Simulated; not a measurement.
The cell is CdSiP₂ (I-42d) from a database structure; cell and atoms were relaxed with r2SCAN. It is tetragonal, I-42d (No. 122); a = 5.694 Å, c = 10.484 Å in the conventional setting, 21.24 Å³ an atom. Cd is surrounded by 4 P at 2.57 Å; Si is surrounded by 4 P at 2.26 Å; P is surrounded by 2 Si at 2.26 Å and 2 Cd at 2.57 Å.

```
CELL_PARAMETERS angstrom
-2.84686 2.84686 5.24206
2.84686 -2.84686 5.24206
2.84686 2.84686 -5.24206
ATOMIC_POSITIONS crystal
Cd 0.75000 0.25000 0.50000
Cd 0.00000 0.00000 0.00000
Si 0.50000 0.50000 0.00000
Si 0.25000 0.75000 0.50000
P 0.87500 0.82884 0.45384
P 0.17116 0.62500 0.04616
P 0.37500 0.42116 0.54616
P 0.57884 0.12500 0.95384
```

The questions ask for values computed with a PAW code on this geometry. Calculated for a static, non-magnetic cell.

Q: Is there a gap with PBE, and of what kind?

A: PBE gives a direct gap of 1.37 eV at Γ.

Q: Estimate the gap with PBE+SOC on 6×6×6.

A: PBE+SOC gives a direct gap of 1.37 eV at Γ. The gap differs by 0.00 eV from PBE's.

Q: How does the gap change from PBE to PBE0 (4×4×4)?

A: PBE0 gives a direct gap of 2.67 eV at Γ. The gap differs by +1.30 eV from PBE's.

Q: What does r2SCAN0 give for the gap (4×4×4 mesh)?

A: With r2SCAN0 the gap is 2.80 eV and direct, at Γ. The gap differs by +1.43 eV from PBE's.

Q: How strongly does the crystal screen a field with clamped ions (PBE)?

A: The electronic dielectric tensor ε∞ is 10.87 along x and y, 10.55 along z. Born charges, averaged over directions: Cd +2.00, Si +2.32, P -2.16 e.

Q: What fraction of exact exchange does the dielectric-dependent hybrid take (1/ε∞ of PBE, averaged over directions)?

A: 0.093.

Q: Relaxed again with PBEsol, is the cell stable at the zone centre, and where do its optical modes lie?

A: All optical modes at Γ are real, from 64 to 476 cm⁻¹ without the longitudinal term; this says nothing of other wave vectors. With the long-range field the highest mode reaches 496 cm⁻¹. The program warns that the force constants, and all that is formed from them, aren't settled on this k mesh.

Q: How do these values compare with experiment?

A:
Calculation and measurement side by side:
- Gap, measured 2.15 eV: PBE 1.37 (-0.78), PBE+SOC 1.37 (-0.78), PBE0 2.67 (+0.52), r2SCAN0 2.80 (+0.65), DDH-PBE0 1.84 (-0.31) eV. Source: 2.15 eV (experimental band gap quoted from earlier work; Literature value; the paper's Table 1 lists 2.2 eV as the experimental gap instead; quoted in “Uncovering a Vital Band Gap Mechanism of Pnictides”, 2022, pmc:9109059).
Measured gaps include zero-point and thermal shifts, optical ones also the exciton binding, and spin-orbit coupling, which only the levels marked +SOC hold. Reports marked as nanostructured, strained, doped, implanted or mixed samples, and transport gaps, were set aside.

The meshes of the hybrids are coarse, so their gaps aren't converged to the digits shown.

Timing: 10 timed runs behind this took 7.4 s to 7.9 min of wall time each (median 58 s), on 2 threads of AMD EPYC 7R13 (Zen 3), plus one NVIDIA H100 GPU for 4 of the runs. Of these: PBE band structure (8 atoms), 19 s on 2 threads; PBEsol relaxation (8 atoms), 30 s on 2 threads; PBE relaxation (8 atoms), 30 s on 2 threads; r2SCAN relaxation (8 atoms), 62 s on 2 threads; r2SCAN0 single point (8 atoms), 68 s on one NVIDIA H100 GPU, with 2 threads; PBEsol phonon run, 7.9 min on 2 threads. Launch command of the longest: `dft run input.yaml --threads 2 --pin off --max-ram 29491MiB --backend cpu --events-out ev --progress --plain --runs-dir out`. Each time covers all that its run computed. The hosts were shared, so the times are rough. The program was a development build.
